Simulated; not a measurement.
Runs of the program on NiI2. The structure is trigonal, space group R-3m (No. 166). The conventional cell has a = 3.892 Å, b = 3.892 Å, c = 19.634 Å, α = 90.00°, β = 90.00°, γ = 120.00°. I (site symmetry 3m) is surrounded by 3 Ni at 2.78 Å. Ni (site symmetry -3m) is surrounded by 6 I at 2.78 Å.

| task | level | spin | cell | k mesh | cutoff (eV) | points for each segment of the path | gap on the mesh (eV) | pressure (GPa) | moment (μB) | relaxed volume (Å³/atom) | largest force (eV/Å) |
| --- | --- | --- | --- | --- | --- | --- | --- | --- | --- | --- | --- |
| relaxation of cell and atoms | BLYP+D3(BJ) | collinear, ferromagnetic start | relaxed | 8 × 8 × 8 | 420 | - | - | 0.0 | (b) | 28.45 | - |
| relaxation of cell and atoms | revPBE | collinear, ferromagnetic start | relaxed | 8 × 8 × 8 | 420 | - | - | 0.0 | 2.00 | 41.30 | - |
| band structure | PBEsol | collinear, ferromagnetic start | as given | 8 × 8 × 8 | 420 | 14 | none | -3.5 | 1.91 | - | 1.03 |
| band structure | PBEsol | non-collinear, ferromagnetic start, SOC | as given | 6 × 6 × 6 | 420 | 14 | none | (c) | 1.83 | - | 1.00 |
| band structure | r2SCAN | collinear, ferromagnetic start | as given | 8 × 8 × 8 | 500 | 14 | 0.75 | (a) | 2.00 | - | 0.77 |
| band structure | r2SCAN | non-collinear, ferromagnetic start, SOC | as given | 6 × 6 × 6 | 500 | 14 | 0.81 | 0.2 | 1.98 | - | 0.75 |

Alike in all rows: potentials or basis built-in PAW; smearing fermi-dirac 0.05 eV.

Estimate the missing entries.

(a) 0.1; (b) 1.97; (c) -3.4.

Caveats: the PAW data sets come from PBE, with cores solved anew for the run's functional, which leaves a small shift of forces and pressure; the plane-wave basis is chosen anew once the cell has moved, so the energies of steps on either side of that aren't comparable (some runs); spin-orbit coupling is left out, which moves the levels of the heavy elements (some runs); semilocal functionals often make such compounds metallic where correlation or magnetic order opens a gap, which also shifts bond lengths (some runs); the magnetic or orbital state may not be the lowest (some runs); the volume moved by over 15 % (some runs); the volume moved by +44 % from the deposited cell, more than functionals usually miss (some runs).

A k mesh can miss the band edges, and rows without SOC leave out spin-orbit coupling on I.

A gap of «none» marks a metal or a gap under the smearing width.

Runs at the PBE level aren't shown here.

Wall-clock times with 3 atoms in the input: PBEsol band structure, 56 s; BLYP+D3(BJ) cell relaxation, 1.9 min; r2SCAN band structure, 2.5 min; revPBE cell relaxation, 8.8 min; r2SCAN band structure with spin-orbit coupling, 10 min; PBEsol band structure with spin-orbit coupling, 11 min. They ran on 2 threads of Intel Xeon at 2.5 GHz (Skylake/Cascade Lake). Launch command: `dft run input.yaml --threads 2 --pin off --max-ram 5632MiB --backend cpu --events-out ev --progress --plain --runs-dir out`. Each time covers all that its run computed. The hosts were shared with other jobs. The program was a development build.
